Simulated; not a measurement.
# AlGaP2: the cost of one run

Computed with an electronic-structure code (DFT LDA, scalar-relativistic, plane waves, PAW, unless a step's input says otherwise).

16 further runs of the same task are left out: 16 set aside as unsound or not needed.

## Step 1: The system as given

The structure is tetragonal, space group P-4m2 (No. 115). Conventional cell: a = 3.829 Å, b = 3.829 Å, c = 5.410 Å, α = 90.00°, β = 90.00°, γ = 90.00°. Al (site symmetry -4m2) has 4 P at 2.35 Å as nearest neighbours. Ga (site symmetry -4m2) is surrounded by 4 P at 2.34 Å. P (site symmetry 2mm) has 2 Ga at 2.34 Å and 2 Al at 2.35 Å as nearest neighbours.

As a file:

```xyz
4
Lattice="3.8290 0.0000 0.0000 0.0000 3.8290 0.0000 0.0000 0.0000 5.4104" Properties=species:S:1:pos:R:3 pbc="T T T"
Al    1.9145    1.9145    2.7052
Ga    0.0000    0.0000    0.0000
P     0.0000    1.9145    1.3484
P     1.9145    0.0000    4.0620
```

It goes back to an entry of the Materials Project, which need not be the stable form.

This cell was relaxed beforehand with the same method: volume 19.83 Å³/atom, gap on the mesh 1.42 eV.

## Step 2: What is varied

Atoms count from 1 in the order of the input.

The energy is mapped over a free internal coordinate and the cell.

First coordinate, shift of P3 along [0 0 1], its symmetry partners moved as symmetry demands (measured in the relaxed cell): 7 values from −0.15 Å. Second coordinate, volume per atom at fixed shape: 7 values from 18.25 to 21.42 Å³.

Nothing else is relaxed (all other coordinates fixed). Energies count from the relaxed crystal. Points are written as (first, second).

## Step 3: Grid point (−0.05 Å, 18.77 Å³)

File input.yaml:

```yaml
crystal:
  lattice:
    - [3.7597441125, 0.0, 0.0]
    - [0.0, 3.7597441125, 0.0]
    - [0.0, 0.0, 5.3125157301]
  atoms:
    - { symbol: Al, position: [0.5, 0.5, 0.5] }
    - { symbol: Ga, position: [0.0, 0.0, 0.0] }
    - { symbol: P, position: [0.0, 0.5, 0.2399844382] }
    - { symbol: P, position: [0.5, 0.0, 0.7600155618] }
basis:
  ecutwfc: 420
kpoints:
  mp_grid: { grid: [8, 8, 6] }
hamiltonian:
  xc: lda
  pseudopotentials: { kind: paw, paw: { folder: soft_1 } }
scf:
  occupations: { method: gaussian, width: 0.05 }
output:
  forces: true
  stress: true
  eigenvalues: true
```

The run is started by

```console
> dft run input.yaml --threads 1 --pin off --max-ram 2048MiB --backend cpu --events-out ev --progress --plain --runs-dir out
```

**Question.** How long does this run take on 1 thread of Arm Neoverse N1, shared host, and how much memory does it need?

About 17 s, with a peak of 0.36 GiB.
